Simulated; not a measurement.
The system is CoPd.

```
Pd Co
1.0
     1.34593    0.77707    4.29392
    -1.34593    0.77707    4.29392
     0.00000   -1.55415    4.29392
Pd Co
1 1
Direct
  0.50000 0.50000 0.50000
  0.00000 0.00000 0.00000
```

The cell comes from a database or a generator and needn't be the stable form of this composition.

Base run:

| Property | Result |
| --- | --- |
| Program | unnamed code |
| Functional | PBEsol |
| Potentials or basis | all-electron LAPW, scalar-relativistic |
| Cutoff | 280 eV (chosen from the basis error) |
| Basis error allowed | 0.001 eV/atom |
| k mesh | 11 × 11 × 11 |
| Occupations | fermi-dirac, width 0.05 eV |
| Spin | collinear spin, ferromagnetic start |
| Starting moments | [0.0, 2.0] μB |

Its results: pressure -10.1 GPa; net moment 2.19 μB per cell; site moments Pd +0.29; Co +1.97 μB.

**Question.** The run is repeated on the same cell with these changes: functional from PBEsol to LDA. What comes out?

**Answer.** Pressure -16.3 GPa; net moment 2.17 μB per cell; site moments Pd +0.30; Co +1.93 μB.

LDA binds more tightly than PBEsol, so the same cell stands under less pressure.

Wall times with 2 atoms in the input: LDA band structure, 53 s; PBEsol band structure, 57 s. They ran on 2 threads of Arm Neoverse V2. The times give a sense of scale, and aren't a controlled comparison. The hosts were shared with other jobs. The program was a development build.
